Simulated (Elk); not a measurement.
# Deep levels in CeO

```
Ce O
1.0
     0.00000    2.48314    2.48314
     2.48314    0.00000    2.48314
     2.48314    2.48314    0.00000
Ce O
1 1
Direct
  0.00000 0.00000 0.00000
  0.50000 0.50000 0.50000
```

Atoms are numbered in the order listed.

Structure from Materials Project entry mp-10688 (possibly hypothetical), not relaxed further.

Where the f shell is localised, expect the real compound to differ from this run without U.

Theory: Elk 11.2.3 with local patches, DFT, PBE, all-electron APW+lo, Dirac cores, scalar-relativistic bands.

Numerical set-up: a Γ-centred 10×10×10 k mesh, Fermi–Dirac smearing of 0.0272 eV, R·Kmax = 8 on the mean sphere radius, lmax = 10, no spin polarisation; no run of a second program bears this one out, and levels, gaps and moments can depend on Elk's basis and start.

Levels are Kohn–Sham eigenvalues in eV below the Fermi level. Cores are solved by the Dirac equation on point nuclei, without Breit or QED terms; the bands are scalar-relativistic. These are initial-state values: measured binding energies are usually larger (except deep s levels of the heaviest atoms), while splittings and shifts carry over better.

Ce1 (sphere radius 2.62 bohr, 55.46 e inside): 1s 40230.5, 2s 6433.9, 2p1/2 6073.9, 2p3/2 5627.3, 3s 1381.03, 3p1/2 1228.65, 3p3/2 1140.88, 3d3/2 874.62, 3d5/2 855.77, 4s 274.82, 4p1/2 218.22, 4p3/2 199.36, 4d3/2 106.46, 4d5/2 103.15

Task: List the core levels of O2.

Result: 1s 507.57.

Shifts from these values (positive: deeper below the Fermi level) under changes of the run:

```
               change  Ce1 1s (eV)  Ce1 4d5/2 (eV)  O2 1s (eV)
       functional LDA            ?           -0.29           ?
volume scaled by 1.03        +0.03           +0.02       -0.02
```

Task: Give the missing entry: row "functional LDA", column "O2 1s (eV)".

Result: -3.99.

Task: Fill in "Ce1 1s (eV)" for the row "functional LDA".

Result: -41.52.

Timing: 3 timed runs behind this (inputs of 2 atoms) took 35 to 66 s of wall time each, on one thread (processor not recorded).
